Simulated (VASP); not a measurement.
# Excitations by TDDFT: which mistake do these runs share?

Each of these inputs has the same fault, where another one for the same material works.

| Material | Functional | What happens |
|---|---|---|
| GaN, F-43m (no. 216) | PBE | stops |
| C, Fd-3m (no. 227) | PBE0 | stops |
| AlN, F-43m (no. 216) | LDA | stops |
| SiC, F-43m (no. 216) | PBE | stops |
| BeS, F-43m (no. 216) | HSE06 | stops |
| BeTe, F-43m (no. 216) | PBE | stops |
| GaAs, F-43m (no. 216) | PBE0 | stops |
| GaP, F-43m (no. 216) | PBE | stops |

VASP's message: «The number of conduction band and valence band pairs is zero. This indicates that NBANDSV or NBANDSO are not properly set up. The VASP default is to set them to the number of occupied orbitals. Try to set them manually. It is also possible that OMEGAMAX is too small; please increase it».

## Answer

Pair energies cut below the gap. OMEGAMAX drops all pairs of filled and empty levels that lie further apart. Below the gap none is left.

The input for GaN that works:

INCAR.step1:
```
SYSTEM = GaN
ALGO = Normal
CSHIFT = 0.1
EDIFF = 1E-7
ENCUT = 420
GGA = PE
ISMEAR = 0
KPAR = 4
LASPH = .TRUE.
LCHARG = .FALSE.
LOPTICS = .TRUE.
LWAVE = .TRUE.
NBANDS = 21
NEDOS = 2000
PREC = Accurate
SIGMA = 0.02
```

INCAR.step2:
```
SYSTEM = GaN
ALGO = TDHF
ANTIRES = 0
CSHIFT = 0.15
EDIFF = 1E-7
ENCUT = 420
ENCUTGW = 150
GGA = PE
IBSE = 2
ISMEAR = 0
ISTART = 1
KPAR = 4
LADDER = .FALSE.
LASPH = .TRUE.
LCHARG = .FALSE.
LFXC = .TRUE.
LHARTREE = .TRUE.
LWAVE = .FALSE.
NBANDS = 21
NBANDSO = 3
NBANDSV = 4
NBSEEIG = 4
NOMEGA = 1000
OMEGAMAX = 25
PREC = Accurate
PRECFOCK = Normal
SIGMA = 0.02
```

KPOINTS:
```
Automatic mesh
0
Gamma
  6 6 6
  0 0 0
```

POSCAR:
```
GaN
1.0
    0.0000000000      2.2535006075      2.2535006075
    2.2535006075      0.0000000000      2.2535006075
    2.2535006075      2.2535006075      0.0000000000
Ga N
1 1
Direct
    0.0000000000      0.0000000000      0.0000000000
    0.2500000000      0.2500000000      0.2500000000
```

Commands (each step's output is kept before the next begins):
```
cat potpaw_PBE.64/Ga_d_GW/POTCAR potpaw_PBE.64/N_GW/POTCAR > POTCAR
cp INCAR.step1 INCAR
mpirun -np 4 vasp_std > vasp.out
cp INCAR.step2 INCAR
mpirun -np 4 vasp_std > vasp.out
```

Changes against the working input:
```
(step 2)
- OMEGAMAX = 25
+ OMEGAMAX = 0.5
```
